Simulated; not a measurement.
MnIr: band structure with LDA

The system is MnIr.

```
Ir Mn
1.0
     1.32460    0.76476    4.23986
    -1.32460    0.76476    4.23986
     0.00000   -1.52951    4.23986
Ir Mn
1 1
Direct
  0.00000 0.00000 0.00000
  0.50000 0.50000 0.50000
```

The cell comes from a database or a generator and needn't be the stable form of this composition.

| Item | Value |
| --- | --- |
| Program | unnamed code |
| Task | band structure |
| Functional | LDA |
| Potentials or basis | all-electron LAPW, scalar-relativistic |
| Cutoff | 300 eV (chosen from the basis error) |
| Basis error allowed | 0.001 eV/atom |
| k mesh | 12 × 12 × 12 |
| Occupations | fermi-dirac, width 0.05 eV |
| Spin | collinear spin, ferromagnetic start |
| Starting moments | [0.6, 4.0] μB |

```
Pressure                : -17.0 GPa
Band gap along the path : none (metal or under the smearing width)
Net moment              : 0.66 μB per cell
Absolute moment         : 0.76 μB per cell
Site moments            : Ir -0.04; Mn +0.70 μB
```

Stress tensor (GPa, compression positive):
```
-16.34   0.00   0.00
  0.00 -16.34   0.00
  0.00   0.00 -18.25
```

Levels at the corners of the path, in eV from the Fermi level:
Spin up:
```tsv
point	band 25	band 26	band 27	band 28	band 29	band 30	band 31	band 32
Γ	-1.98	-1.98	-1.89	-0.29	-0.29	0.01	1.19	1.19
L	-2.85	-1.69	-1.52	-0.64	0.90	1.68	3.22	4.83
B1	-3.63	-1.66	-0.63	-0.62	0.80	1.01	5.75	5.86
```
Spin down:
| point | band 23 | band 24 | band 25 | band 26 | band 27 | band 28 | band 29 | band 30 | band 31 | band 32 |
| --- | --- | --- | --- | --- | --- | --- | --- | --- | --- | --- |
| Γ | -3.58 | -3.58 | -1.71 | -1.71 | -1.50 | 0.10 | 0.28 | 0.28 | 1.59 | 1.59 |
| L | -3.22 | -3.15 | -2.41 | -1.54 | -1.25 | 0.04 | 1.55 | 1.66 | 3.61 | 4.88 |
| B1 | -4.49 | -4.05 | -3.63 | -1.24 | -0.15 | -0.06 | 1.29 | 1.31 | 6.01 | 6.02 |

It took 92 s on 2 threads of Arm Neoverse V1, with other jobs on the host, peak memory 1.2 GiB.

Caveat: spin-orbit coupling is left out, which moves the levels of the heavy elements; the moment fell far below its start of 4 μB, so a state of higher moment may lie lower in energy.
